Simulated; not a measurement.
This guess for Li2ZrN2 is about to be relaxed.

```
Li Zr N
1.0
     3.66184    0.00000    0.00000
    -1.32389    3.88900    0.00000
    -1.58453   -1.24424    4.73717
Li Zr N
2 1 2
Cartesian
  0.3186 0.2298 4.3275
  -0.2615 2.1833 2.7531
  2.4744 0.3667 0.9968
  -1.7503 0.7654 4.4983
  0.0298 1.7572 1.2658
```

Method: DFT PBE, scalar-relativistic, plane waves, PAW. Cutoff 420 eV, Gaussian smearing, Γ-centred meshes. Cell and atoms relax first on a coarse mesh and then on a finer one. In between, the cell is made exact in the group found at 0.06 Å. In metals the finer mesh still leaves noise of several meV/atom or more. The steps can't lower the symmetry of their start. No spin polarisation in the relaxation; trial moments died out in a coarse test.

A guess keeps its type if space group and coordination stay and the shape of the cell changes little (axis ratios within about 15 %, angles within 6°); the volume may change.

Question: Does this structure survive the relaxation?

Answer: It doesn't keep its type. The symmetry stays P1 (No. 1). The volume per atom shrinks by 7.8 %, from 13.5 to 12.4 Å³. The shortest distance goes from 1.54 Å (N–N) to 1.44 Å (N–N). Counting neighbours within 15 % of an atom's shortest distance, the start has Li 1/2, N 2, Zr 2 and the end Li 3/4, N 1, Zr 5. In detail, at the end Li on its first site has 3 N at 2.00–2.09 Å, 2 Li at 2.54–2.55 Å, 1 Li at 2.73 Å, 2 Zr at 2.79 Å, 1 N at 2.81 Å, 3 Li at 3.12–3.16 Å and 1 Zr at 3.16 Å; Zr is surrounded by 3 N at 2.14–2.20 Å, 2 N at 2.39–2.45 Å, 2 Li at 2.79 Å, 4 Li at 3.03–3.21 Å, 2 N at 3.08–3.14 Å, 2 Zr at 3.16 Å and 1 Li at 3.38 Å; around N on its first site lie 1 N at 1.44 Å, 2 Li at 2.00–2.09 Å, 2 Zr at 2.16–2.20 Å and 1 Li at 2.29 Å; 2 more sites not described.

```
Li Zr N
1.0
     3.15646    0.00000    0.00000
     0.37089    3.81651    0.00000
     0.38168    1.61668    5.16118
Li Zr N
2 1 2
Cartesian
  1.1250 1.7176 0.8184
  2.7095 3.3689 1.9433
  1.1140 1.4518 3.9637
  3.0316 4.1547 4.9704
  2.5168 3.0546 4.1908
```

Energies over the elements count from the elements' standard structures at the same level (N₂ as a molecule), with no fitted energy shifts.

Question: At what energy does it end?

Answer: −0.38 eV/atom.

The last run used a 12×10×8 mesh (in the run's order of axes) for its 5-atom cell and Gaussian smearing of 0.10 eV. Another cell of Li2ZrN2 relaxed alike, in P-3m1 (a Materials Project cell), lies 0.75 eV/atom lower, so this cell isn't the stable form at this level.

In counts of neighbours, a slash parts the counts of unlike sites.

Wall-clock times with 5 atoms in the input, where recorded: PBE single point (2 runs), 11 to 74 s each; PBE cell relaxation (4 runs), 39 s to 14 min each. They ran on one thread of Intel Xeon at 2.5 GHz (Skylake/Cascade Lake). Launch command: `dft run input.yaml --threads 1 --pin off --max-ram 2560MiB --backend cpu --events-out ev --progress --plain --runs-dir out`. Each time covers all that its run computed. The hosts were shared with other jobs. The program was a development build.
